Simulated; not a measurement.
# Two runs on MnRh

The geometry is COD entry 1538826, unchecked; take it as a test cell. The listed cell was then made from it by scaling, straining or moving an atom.

First run: DFT, PBE, all-electron PAW with datasets made for the crystal, scalar-relativistic.

Command: `dft run input.yaml --threads 1 --pin off --max-ram 3072MiB --backend cpu --events-out ev --progress --plain --runs-dir out` The run took 77 s on 1 thread of Intel(R) Xeon(R) Platinum 8559C (Emerald Rapids) (shared host).

```yaml
crystal:
  lattice:
    - [2.7226834565, 0.0, 0.0]
    - [0.0, 2.7226834565, 0.0]
    - [0.0, 0.0, 3.4879447577]
  atoms:
    - { symbol: Mn, position: [0.0, 0.0, 0.0], spin: 4.0 }
    - { symbol: Rh, position: [0.5, 0.5, 0.5] }
magnetization:
  spin_polarized: true
kpoints:
  mp_grid: { grid: [13, 13, 10] }
scf:
  occupations: { method: fermi_dirac, width: 0.03 }
hamiltonian:
  xc: pbe
  pseudopotentials: { kind: all_electron, datasets: crystal }
output:
  forces: true
  stress: true
  eigenvalues: true
  efg: { contact_densities: true }
```

Result: converged; pressure 10.86 GPa; moment 3.04 μB; 12 SCF iterations.

A second input differs as follows:

```diff
@@ -10,7 +10,8 @@
   spin_polarized: true
 kpoints:
-  mp_grid: { grid: [13, 13, 10] }
+  mp_grid: { grid: [1, 1, 1] }
 scf:
   occupations: { method: fermi_dirac, width: 0.03 }
+  max_iter: 80
 hamiltonian:
   xc: pbe
```

Task: What is wrong with it, and what does the program do?

Result: The fault is one k-point for a small cell. The run converged; energy at zero smearing -2611.7 meV/atom from the first run; pressure -13.29 GPa; moment 0.00 μB; 19 SCF iterations. Such numbers aren't properties of the crystal. The log ends:
```
            electrostatic potential = -3040.911953 V   contact ρ = 87875.184549 e/Å³   contact ρ_s (e/Å³): all electrons -0.209253, valence +1.555667
  atom   2  Rh V_zz =   +26.158491   η = 0.0905   by run symmetry: allowed
            electrostatic potential = -7028.003444 V   contact ρ = 789981.154465 e/Å³   contact ρ_s (e/Å³): all electrons +0.410943, valence -0.136115
--- Band table (eV) ---
  k-point 0 ↑: bands = ["-56.8676", "-55.8531", "-25.7662", "-25.6153", "-25.5282", "-24.0253", "-23.5075", "-23.4767", "13.6850", "16.5318", "17.0933", "19.8276", "19.8512", "21.3130", "21.5649", "22.5232", "23.4095", "23.6787", "23.7668", "26.3079"]
  k-point 0 ↓: bands = ["-56.3915", "-56.1011", "-25.2959", "-24.8046", "-24.7562", "-24.3354", "-24.0920", "-24.0498", "13.7045", "16.4345", "16.9885", "19.7035", "19.7340", "21.2378", "21.4458", "22.6910", "23.9900", "24.0806", "24.1098", "26.3485"]
```
